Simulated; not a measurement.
# CaF2 (Fluorite) (Fm-3m): notebook

One crystal, CaF2 (Fluorite), is run at these levels: RPBE, revPBE, BLYP; tasks: relaxation of cell and atoms.

Everything below comes from runs of the program. Logs are shortened: lines on timing, memory, paths and dates and some standing lists are left out, and cuts for length are marked.

### Step 1. Starting point

Symmetry: Fm-3m, No. 225, cubic system. Conventional cell: a = 5.462 Å, b = 5.462 Å, c = 5.462 Å, α = 90.00°, β = 90.00°, γ = 90.00°. Ca (site symmetry m-3m) has 8 F at 2.37 Å as nearest neighbours. F (site symmetry -43m) is surrounded by 4 Ca at 2.37 Å.

### Step 2. Relaxation of cell and atoms, RPBE

input.yaml reads:

```yaml
crystal:
  lattice:
    - [0.0, 2.731, 2.731]
    - [2.731, 0.0, 2.731]
    - [2.731, 2.731, 0.0]
  atoms:
    - { symbol: Ca, position: [0.0, 0.0, 0.0] }
    - { symbol: F, position: [0.75, 0.75, 0.75] }
    - { symbol: F, position: [0.25, 0.25, 0.25] }
hamiltonian:
  xc: rpbe
  pseudopotentials: { kind: paw }
kpoints:
  mp_grid: { grid: [8, 8, 8] }
scf:
  occupations: { method: fermi_dirac, width: 0.05 }
output:
  forces: true
  stress: true
relax:
  f_tol: 0.01
  max_steps: 40
  cell: { stress_tol: 0.05 }
```

Potentials or basis: built-in PAW.

Command:

```
> dft run input.yaml --threads 2 --pin off --max-ram 5632MiB --backend cpu --events-out ev --progress --plain --runs-dir out
```

Log:

```text
Warning: RAYON_NUM_THREADS=2 ignored (pool sized by the plan → 2); use --threads N
Engine: dft, aarch64-unknown-linux-gnu
Pseudopotentials: kind: paw
Pseudopotential: Ca, paw, valence charge 10, recommended cutoff 420 eV (normal), Ca.paw
Pseudopotential: F, paw, valence charge 7, recommended cutoff 420 eV (normal), F.paw
Functional definition: RPBE
  parameter kappa = 0.804
  parameter beta = 0.06672455060314922
  exchange = rpbe_x(kappa = kappa, mu = beta*pi^2/3)
  correlation = pbe_c(beta = beta)
Crystal: 3 atoms, lattice volume = 40.738 Å³
Basis set: ecut = 420 eV, 821 PW (Γ), exchange–correlation on 54×54×54 points (8 copies of the dense FFT grid, shifted against one another)
Bands: 16, of which v1, the nominal top of the filled ones, is band 12 counted from 1 (11 counted from 0)
Symmetry: 48 space group operations
Space group: Fm-3m (ITA 225), of the structure as read, at distance tolerance 3.4e-5 Å
k-points: 29 of 512
Non-local potential: Ca, projectors of the file, l = 0: 3, l = 1: 2, l = 2: 2
Non-local potential: F, projectors of the file, l = 0: 2, l = 1: 2, l = 2: 1
PAW form: soft (Blöchl's): semilocal exchange-correlation on the pseudo side does not see the compensation charge
PAW frozen core: Ca, regenerated for the run's functional, and the local potential with it (the file was generated under x = pbe(κ = 0.804, μ = 0.2195149727645171), c = pbe(β = 0.06672455060314922))
PAW frozen core: F, regenerated for the run's functional, and the local potential with it (the file was generated under x = pbe(κ = 0.804, μ = 0.2195149727645171), c = pbe(β = 0.06672455060314922))
PAW one-centre angular grid: Ca, 110 points (default); XC on 64 Gauss nodes
PAW one-centre angular grid: F, 110 points (default); XC on 64 Gauss nodes
Initial density: superposition of atomic densities (neutral atoms: chi_scale 0, normalization atom), corrected by the library's trained network
Initial wavefunctions: pseudopotential atomic-orbital guess
Functional: x = rpbe, c = pbe(β = 0.06672455060314922)
SCF iter   1: F=—  HF=-3448.113621 eV  |F-HF|=—  |Δ(HF+E_count)|=         —  Δρ=6.47e-3  dr2=1.48e-2  ethr=1.77e-3  ⟨swp⟩=7.1  Hψ=2878  notcnv=0
preconditioner: auto → none  [insulator: Δε(μ)=7.714 eV  Ē_g=18.614 eV  σ=0.050 eV  W_gap=1.00  n_scr=14 (ndim 8)  ℏωp=27.3 eV  f_vac=0.118  D(μ)=0.00/eV (n_scr^D=0)  ε∞_Penn≈3.1]
SCF iter   2: F=—  HF=-3448.112477 eV  |F-HF|=—  |Δ(HF+E_count)|=   1.14e-3  Δρ=4.76e-3  dr2=4.08e-3  ethr=6.18e-5  ⟨swp⟩=2.1  Hψ=1097  notcnv=0
SCF iter   3: F=—  HF=-3448.111303 eV  |F-HF|=—  |Δ(HF+E_count)|=   1.17e-3  Δρ=1.21e-3  dr2=2.45e-4  ethr=1.70e-5  ⟨swp⟩=2.0  Hψ=727  notcnv=0
SCF iter   4: F=—  HF=-3448.111397 eV  |F-HF|=—  |Δ(HF+E_count)|=   9.37e-5  Δρ=2.50e-4  dr2=2.51e-5  ethr=1.02e-6  ⟨swp⟩=3.0  Hψ=875  notcnv=0
[... 57 lines left out ...]
SCF iter   4: F=-3448.173257 eV  HF=-3448.173257 eV  |F-HF|=2.21e-8  |Δ(HF+E_count)|=   6.53e-8  Δρ=7.41e-6  dr2=1.79e-8  ethr=1.08e-10  ⟨swp⟩=3.0  Hψ=1836  notcnv=0
SCF 6 converged in 4 iterations: F = -3448.173257 eV  dr2 = 1.79e-8
relax step   6: F+E_penalty+E_count = -3448.17325736 eV  Δ(F+E_penalty+E_count) = +1.674e-4 eV  max|allowed force component| = 3.103e-17 eV/Å  Δτ_max = 0.0000 Å  P = +0.005 GPa  Ω = 44.143 Å³  energy of the carried Pulay correction = -1.293e-3 eV  (4 SCF iters, dr2 threshold 2.59e-8 eV, accepted)
iter 1 solved again at ethr=7.10e-7 eV; its pass at ethr=3.10e-3 eV (dr2=1.70e-4 eV) is discarded
SCF iter   1: F=—  HF=-3448.175125 eV  |F-HF|=—  |Δ(HF+E_count)|=         —  Δρ=9.26e-5  dr2=6.37e-7  ethr=7.10e-7  ⟨swp⟩=2.3  Hψ=3874  notcnv=0
preconditioner: auto → none  [insulator: Δε(μ)=7.167 eV  Ē_g=18.147 eV  σ=0.050 eV  W_gap=1.00  n_scr=14 (ndim 8)  ℏωp=26.2 eV  f_vac=0.135  D(μ)=0.00/eV (n_scr^D=0)  ε∞_Penn≈3.1]
SCF iter   2: F=—  HF=-3448.174508 eV  |F-HF|=—  |Δ(HF+E_count)|=   6.17e-4  Δρ=3.96e-5  dr2=2.75e-7  ethr=2.65e-9  ⟨swp⟩=2.0  Hψ=812  notcnv=0
SCF iter   3: F=—  HF=-3448.174508 eV  |F-HF|=—  |Δ(HF+E_count)|=   1.42e-7  Δρ=2.26e-5  dr2=3.39e-8  ethr=1.15e-9  ⟨swp⟩=2.0  Hψ=638  notcnv=0
SCF iter   4: F=—  HF=-3448.174508 eV  |F-HF|=—  |Δ(HF+E_count)|=   7.35e-8  Δρ=4.41e-6  dr2=1.39e-9  ethr=1.41e-10  ⟨swp⟩=2.0  Hψ=783  notcnv=0
SCF iter   5: F=—  HF=-3448.174508 eV  |F-HF|=—  |Δ(HF+E_count)|=   4.06e-9  Δρ=1.04e-6  dr2=1.65e-10  ethr=5.77e-12  ⟨swp⟩=2.0  Hψ=783  notcnv=0
SCF iter   6: F=-3448.174508 eV  HF=-3448.174508 eV  |F-HF|=1.64e-11  |Δ(HF+E_count)|=  3.05e-10  Δρ=1.98e-7  dr2=5.15e-12  ethr=1.00e-12  ⟨swp⟩=5.0  Hψ=1825  notcnv=0
SCF 7 converged in 6 iterations: F = -3448.174508 eV  dr2 = 5.15e-12
relax step   7: F+E_penalty+E_count = -3448.17450820 eV  Δ(F+E_penalty+E_count) = -1.251e-3 eV  max|allowed force component| = 3.026e-17 eV/Å  Δτ_max = 0.0000 Å  P = +0.028 GPa  Ω = 44.143 Å³  stress off target by 2.80e-2 GPa  SCF on the basis re-selected at this cell (its energy is not comparable with the rows above)  (6 SCF iters)
basis re-selected at this cell: Δ(F+E_penalty+E_count) = -1.251e-3 eV, ΔP = +0.023 GPa vs the last step (what re-selecting the basis moved, of the pressure what is left beyond the Pulay correction that the steps carried, after the strain that the cell walked since its last selection, with what the two solves' SCF thresholds leave and, on support functions, any second-order correction that the steps lacked; it is no measure of the basis error at this ecutwfc). This SCF's stress stands 2.80e-2 GPa from its target on what of the cell is left free (relax.cell.stress_tol is 5.00e-2 GPa) and its largest allowed force component is 3.03e-17 eV/Å (relax.f_tol is 1.00e-2 eV/Å): within both
SCF converged after 6 iterations
Free energy (F): -3448.174508 eV
Harris-Foulkes:  -3448.174508 eV  (|F-HF|=1.64e-11)
Internal energy: -3448.174508 eV  (E = F + TS)
E sigma→0 (E₀):  -3448.174508 eV
Fermi energy:    6.452182 eV
--- Per-component energies (eV) ---
  E_band       = -201.928324
  E_kinetic    = 693.525636
  E_local      = -1854.473789  (includes V_loc(G=0)·N_el)
  E_nonlocal   = 206.715377
  E_hartree    = 662.966205
  E_xc         = -300.543125
  E_vxc        = -378.874837  (∫ρ·V_xc dr)
  E_paw        = -1266.016128  (= ΣΔE_a)
  E_vpaw       = -194.757221  (= ΣTr[D̂ρ^β])
  E_aug_tail   = 0.004122  (compensation charges beyond the density's cutoff)
  E_ewald      = -1590.255946
  E_core_change = -0.096860  (= ΣΔE_core)
  E_smearing   = -0.000000  (= −TS)
  E_closure    = -0.000000  (closes the sum)
  Σ components = -3448.174508   (vs F -3448.174508, Δ=0.00e0)
--- Forces (eV/Å), atoms counted from 1 ---
  atom   1  Ca     0.00000000    -0.00000000     0.00000000
  atom   2  F     -0.00000000    -0.00000000    -0.00000000
  atom   3  F      0.00000000     0.00000000     0.00000000
  max |Σ_I F_I| component: 4.63e-18 eV/Å
--- Stress (GPa, compression-positive) ---
        0.027959       0.000000      -0.000000
       -0.000000       0.027959       0.000000
       -0.000000       0.000000       0.027959
  P = ⅓ Tr σ = 0.0280 GPa (0.280 kbar)
--- Relaxed structure (5 steps of the walk, 5 accepted, 2 SCFs on fresh bases) ---
  F+E_penalty+E_count = -3448.17450820 eV   max|allowed force component| = 3.026e-17 eV/Å   (the final SCF, on the basis selected at the relaxed cell)
  cell:  # Å, volume = 44.1432 Å³
    - [2.9776081658727532e-34, 2.8050761834948674, 2.8050761834948674]
    - [2.8050761834948674, 3.0413000479851626e-34, 2.8050761834948674]
    - [2.8050761834948674, 2.8050761834948674, 1.464919459457482e-34]
  atoms:
    - { symbol: Ca, position: [3.1893635732794955e-35, 1.3436954017943364e-35, 4.927903409769666e-36] }
    - { symbol: F, position: [0.7500000000000001, 0.7500000000000001, 0.7500000000000001] }
    - { symbol: F, position: [0.25000000000000006, 0.25000000000000006, 0.25000000000000006] }
```

It took 3.6 s on 2 threads of Arm Neoverse V2, shared host; peak memory 0.3 GiB.

What came out:

```
Free energy                            : -3448.1745 eV
Relaxed volume                         : 14.71 Å³/atom
Relaxed cell                           : a = 3.967 Å, b = 3.967 Å, c = 3.967 Å, α = 60.00°, β = 60.00°, γ = 60.00°
Space group after relaxing (to 0.05 Å) : Fm-3m (No. 225)
Energy gained by relaxing              : 21.2 meV/atom
Ionic steps                            : 7
Pressure after relaxing                : 0.0 GPa
Band gap on the k mesh                 : 7.17 eV
```

The path:
```tsv
step	energy change (eV)	largest force (eV/Å)	volume (Å³)
1	0.0000	0.0000	40.74
2	-0.0484	0.0000	43.37
3	-0.0482	0.0000	43.70
4	-0.0626	0.0000	43.70
5	-0.0624	0.0000	44.08
6	-0.0623	0.0000	44.14
7	-0.0635	0.0000	44.14
```

Final structure:
```xyz
3
Lattice="0.0000 2.8051 2.8051 2.8051 0.0000 2.8051 2.8051 2.8051 0.0000" Properties=species:S:1:pos:R:3 pbc="T T T"
Ca    0.0000    0.0000    0.0000
F     4.2076    4.2076    4.2076
F     1.4025    1.4025    1.4025
```

Caveat: the plane-wave basis is chosen anew once the cell has moved, so the energies of steps on either side of that aren't comparable; the pressure holds a Pulay correction of +0.4 GPa for the finite cutoff; the PAW data sets come from PBE, with cores solved anew for the run's functional, which leaves a small shift of forces and pressure.

### Step 3. Relaxation of cell and atoms, revPBE

Changes to input.yaml since step 2:

```diff
@@ -10,3 +10,3 @@
 hamiltonian:
-  xc: rpbe
+  xc: revpbe
   pseudopotentials: { kind: paw }
```

Potentials or basis: built-in PAW.

Command:

```
> dft run input.yaml --threads 2 --pin off --max-ram 5632MiB --backend cpu --events-out ev --progress --plain --runs-dir out
```

Log:

```text
Warning: RAYON_NUM_THREADS=2 ignored (pool sized by the plan → 2); use --threads N
[... 4 set-up lines as earlier in the session ...]
Functional definition: revPBE
  parameter kappa = 1.245
[... 1 set-up line as earlier in the session ...]
  exchange = pbe_x(kappa = kappa, mu = beta*pi^2/3)
[... 1 set-up line as earlier in the session ...]
Crystal: 3 atoms, lattice volume = 40.738 Å³
Basis set: ecut = 420 eV, 821 PW (Γ), exchange–correlation on 54×54×54 points (8 copies of the dense FFT grid, shifted against one another)
Bands: 16, of which v1, the nominal top of the filled ones, is band 12 counted from 1 (11 counted from 0)
[... 2 set-up lines as earlier in the session ...]
k-points: 29 of 512
[... 6 set-up lines as earlier in the session ...]
[... 81 lines left out ...]
SCF converged after 6 iterations
Free energy (F): -3445.813516 eV
Harris-Foulkes:  -3445.813516 eV  (|F-HF|=8.19e-12)
Internal energy: -3445.813516 eV  (E = F + TS)
E sigma→0 (E₀):  -3445.813516 eV
Fermi energy:    6.532307 eV
--- Per-component energies (eV) ---
  E_band       = -199.749623
  E_kinetic    = 693.424470
  E_local      = -1844.125468  (includes V_loc(G=0)·N_el)
  E_nonlocal   = 207.578841
  E_hartree    = 658.662901
  E_xc         = -300.069472
  E_vxc        = -378.682741  (∫ρ·V_xc dr)
  E_paw        = -1264.152491  (= ΣΔE_a)
  E_vpaw       = -195.274680  (= ΣTr[D̂ρ^β])
  E_aug_tail   = 0.004126  (compensation charges beyond the density's cutoff)
  E_ewald      = -1597.065695
  E_core_change = -0.070728  (= ΣΔE_core)
  E_smearing   = -0.000000  (= −TS)
  E_closure    = 0.000000  (closes the sum)
  Σ components = -3445.813516   (vs F -3445.813516, Δ=0.00e0)
--- Forces (eV/Å), atoms counted from 1 ---
  atom   1  Ca    -0.00000000     0.00000000    -0.00000000
  atom   2  F      0.00000000     0.00000000    -0.00000000
  atom   3  F     -0.00000000    -0.00000000     0.00000000
  max |Σ_I F_I| component: 1.04e-17 eV/Å
--- Stress (GPa, compression-positive) ---
        0.023636      -0.000000      -0.000000
       -0.000000       0.023636      -0.000000
       -0.000000      -0.000000       0.023636
  P = ⅓ Tr σ = 0.0236 GPa (0.236 kbar)
--- Relaxed structure (5 steps of the walk, 5 accepted, 2 SCFs on fresh bases) ---
  F+E_penalty+E_count = -3445.81351635 eV   max|allowed force component| = 2.544e-17 eV/Å   (the final SCF, on the basis selected at the relaxed cell)
  cell:  # Å, volume = 43.5810 Å³
    - [-5.366063530434586e-34, 2.793115583530534, 2.793115583530534]
    - [2.793115583530534, -4.729142309739803e-34, 2.793115583530534]
    - [2.793115583530534, 2.793115583530534, -3.4393761222045233e-34]
  atoms:
    - { symbol: Ca, position: [2.650661088733246e-35, -6.029794855432439e-36, -2.623113802591677e-35] }
    - { symbol: F, position: [0.7499999999999999, 0.7499999999999999, 0.7499999999999999] }
    - { symbol: F, position: [0.24999999999999997, 0.24999999999999997, 0.24999999999999997] }
```

Run time: 3.4 s. Hardware: 2 threads of Arm Neoverse V2, shared host; peak memory 0.29 GiB.

What came out:

```yaml
Free_energy: -3445.8135 eV
Relaxed_volume: 14.53 Å³/atom
Relaxed_cell: a = 3.950 Å, b = 3.950 Å, c = 3.950 Å, α = 60.00°, β = 60.00°, γ = 60.00°
Space_group_after_relaxing_to_0.05_Å: Fm-3m (No. 225)
Energy_gained_by_relaxing: 15.1 meV/atom
Ionic_steps: 7
Pressure_after_relaxing: 0.0 GPa
Band_gap_on_the_k_mesh: 7.19 eV
```

The path:
| step | energy change (eV) | largest force (eV/Å) | volume (Å³) |
| --- | --- | --- | --- |
| 1 | 0.0000 | 0.0000 | 40.74 |
| 2 | -0.0332 | 0.0000 | 42.95 |
| 3 | -0.0329 | 0.0000 | 43.23 |
| 4 | -0.0447 | 0.0000 | 43.23 |
| 5 | -0.0444 | 0.0000 | 43.54 |
| 6 | -0.0443 | 0.0000 | 43.58 |
| 7 | -0.0452 | 0.0000 | 43.58 |

Final structure:
```
Ca F
1.0
     0.00000    2.79312    2.79312
     2.79312    0.00000    2.79312
     2.79312    2.79312    0.00000
Ca F
1 2
Direct
  0.00000 0.00000 0.00000
  0.75000 0.75000 0.75000
  0.25000 0.25000 0.25000
```

Caveat: the plane-wave basis is chosen anew once the cell has moved, so the energies of steps on either side of that aren't comparable; the pressure holds a Pulay correction of +0.5 GPa for the finite cutoff; the PAW data sets come from PBE, with cores solved anew for the run's functional, which leaves a small shift of forces and pressure. A k mesh can miss the band edges.

(Continued in part 2 of 2.)
